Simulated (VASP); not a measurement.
Here is a VASP 6.6.1 calculation.

Contents of INCAR:

```
  PREC = Accurate
  ENCUT = 600
  EDIFF = 1E-6
  ISMEAR = 0
  SIGMA = 0.03
  LREAL = False
  LASPH = True
  NELM = 80
  ALGO = Normal
  ISIF = 3
  LWAVE = False
  LCHARG = False
  GGA = PS
  IBRION = 2
  NSW = 90
  EDIFFG = -0.01
  PSTRESS = 50.0
  KPAR = 2
```

Contents of KPOINTS:

```
Automatic mesh
0
Gamma
  7 7 7
```

Contents of POSCAR:

```
CSO
1.0
    3.2939890256      1.9017854507      2.0235195782
   -3.2939890256      1.9017854507      2.0235195782
    0.0000000000     -3.8035709013      2.0235195782
C S O
1 1 1
Direct
    0.7977030000      0.7977030000      0.7977030000
    0.5410040000      0.5410040000      0.5410040000
    0.9914930000      0.9914930000      0.9914930000
```

Potentials or basis: VASP PAW PBE potentials, release 64 (C, S, O).

Command:

```console
$ cat potpaw_PBE.64/C/POTCAR potpaw_PBE.64/S/POTCAR potpaw_PBE.64/O/POTCAR > POTCAR
$ mpirun -np 2 vasp_std > vasp.out
```

Task: Predict the space group after relaxing (to 0.05 Å).

Result: R3m (No. 160).

Task: What does it give for the relaxed cell?

Result: a = 3.608 Å, b = 3.608 Å, c = 3.608 Å, α = 96.52°, β = 96.52°, γ = 96.52°.

Forces in eV/Å, atoms in the order of the input:
```
C    0.000  0.000 -0.001
S    0.000  0.000 -0.005
O    0.000  0.000  0.006
```

Caveat: the cell is relaxed towards a set pressure, so the enthalpy falls and the energy may rise; the standard files for N, O and F lose accuracy on very short bonds; the PAW data sets were made with another functional, which shifts forces and pressure a little.

Time and hardware: the PBEsol cell relaxation behind this (3 atoms in its input) took 3 min on 2 MPI ranks of Intel Xeon 6975P-C (Granite Rapids). The host was shared with other jobs, which can slow a run.
